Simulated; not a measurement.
# Ge: estimating a missing relative

All numbers below come from DFT r2SCAN, scalar-relativistic, plane waves, PAW. Run with 500 eV cutoff, 12×12×6 k-mesh, Gaussian smearing of 0.01 eV, no spin polarisation.

Reference structure (relaxed):

```xyz
4
Lattice="3.9956 0.0000 0.0000 -1.9978 3.4603 0.0000 0.0000 0.0000 6.6027" Properties=species:S:1:pos:R:3 pbc="T T T"
Ge    1.9978    1.1534    0.4158
Ge    0.0000    2.3069    3.7172
Ge    1.9978    1.1534    2.8855
Ge    0.0000    2.3069    6.1869
```

The Ge site (4 of 4 atoms in the primitive cell) was filled with other elements, and cell and atoms were relaxed; all kept the space group, which the relaxation cannot lower (axis ratios that it leaves free still change). L is the cube root of the primitive cell's volume, r the tabulated covalent radius (Cordero; sp³ for C, low spin for Mn, Fe and Co). The settings named are the parent's; mesh and smearing follow each cell.

Spin-orbit coupling is left out, which matters for the bands and energies of heavy elements.

| element | r (Å) | V (Å³/atom) | L (Å) | gap (eV) | ΔH_f (eV/atom) |
| --- | --- | --- | --- | --- | --- |
| Si | 1.11 | 20.16 | 4.321 | 0.61 | 0.012 |
| Ge | 1.20 | 22.82 | 4.503 | 0.10 | 0.015 |
| Pb | 1.46 | 41.95 | 5.516 | metal | 0.216 |

Energies of formation count from the elements' standard states in the same functional (gases as molecules, bromine and mercury as crystals, carbon as graphite, phosphorus as black phosphorus), at zero temperature and without zero-point motion.

Gaps are generalised Kohn–Sham gaps over the whole zone.

Estimate the volume per atom with Sn (r = 1.39 Å) from a straight line of L against r. How good is the estimate?

Least squares gives L = 0.354 + 3.522 r (Å), with an rms miss of 0.057 Å, so L = 5.249 Å and V = L³/4 = 36.16 Å³/atom. The calculation gives 35.36 Å³/atom: the estimate is off by +2.3 % (0.039 Å in L), no more than the line's rms miss. One radius scale serves well here. Sn shares its group with Si, Ge, Pb, so it has as many valence electrons, though the shells beneath differ.

And its gap and formation energy?

Sn is a metal, with ΔH_f = 0.015 eV/atom, within the range of this series. A positive value puts it above the separated elements.

Time and hardware: 11 of the runs behind this took 3 s to 5.9 min of wall time each (median 42 s), on one thread of Arm Neoverse V2 or Intel Xeon 6975P-C (Granite Rapids), where recorded. Launch command of the longest: `dft run input.yaml --threads 1 --pin off --max-ram 2560MiB --backend cpu --events-out ev --progress --plain --runs-dir out`. Some hosts were shared, and the program was a development build.
